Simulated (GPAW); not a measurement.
Input of a GPAW 26.7.0 run:

Contents of run.py:

```python
from ase.dft.bandgap import bandgap
from ase.io import read, write
from ase.units import GPa
from gpaw import GPAW, PW

atoms = read('POSCAR')
atoms.set_initial_magnetic_moments([3.0, 0.0])

calc = GPAW(mode=PW(800),
            xc='PBE',
            kpts={'size': (7, 7, 8), 'gamma': True},
            occupations={'name': 'fermi-dirac', 'width': 0.05},
            nbands=22,
            convergence={'density': 1e-05, 'energy': 1e-05},
            maxiter=150,
            txt='gpaw.txt')
atoms.calc = calc
energy = atoms.get_potential_energy()
forces = atoms.get_forces()
stress = atoms.get_stress()
calc.write('gs.gpw')
write('result.traj', atoms)
print(f'Energy: {energy:.6f} eV')
print('Forces (eV/A):')
print(forces.round(4))
print('Stress (GPa):', (stress / GPa).round(3))
print('Moments:', calc.get_magnetic_moments().round(3))
print('Fermi level:', round(calc.get_fermi_level(), 4), 'eV')
print(f'Gap: {bandgap(calc)[0]:.4f} eV, direct: {bandgap(calc, direct=True)[0]:.4f} eV')
```

Contents of POSCAR:

```
NdAs
1.0
    3.8838100000      0.0000000000      0.0000000000
    0.0000000000      3.8838100000      0.0000000000
    0.0000000000      0.0000000000      3.2766250000
Nd As
1 1
Direct
   -0.0123070000     -0.0046010000      0.0042380000
    0.5082350000      0.4974230000      0.4993250000
```

Potentials or basis: GPAW PAW data sets (gpaw-data 1.2.1), pw.

Run with:

```sh
$ OMP_NUM_THREADS=1 python run.py
```

(1) Estimate the net moment.

(2) Predict the band gap on the k mesh.

(3) Predict the site moments.

## Answers

(1) 3.58 μB per cell.

(2) none (metal or under the smearing width).

(3) Nd +3.26; As -0.07 μB.

Caveat: one-centre terms of the f shell are cut off; the magnetic or orbital state may not be the lowest; spin-orbit coupling is left out, which moves the levels of the heavy elements; without U or exact exchange the f levels are misplaced, which can close gaps and shift moments and volumes.

Timing: the PBE single point behind this (2 atoms in its input) took 12 min on one thread of Arm Neoverse V1. The host was shared with other jobs.
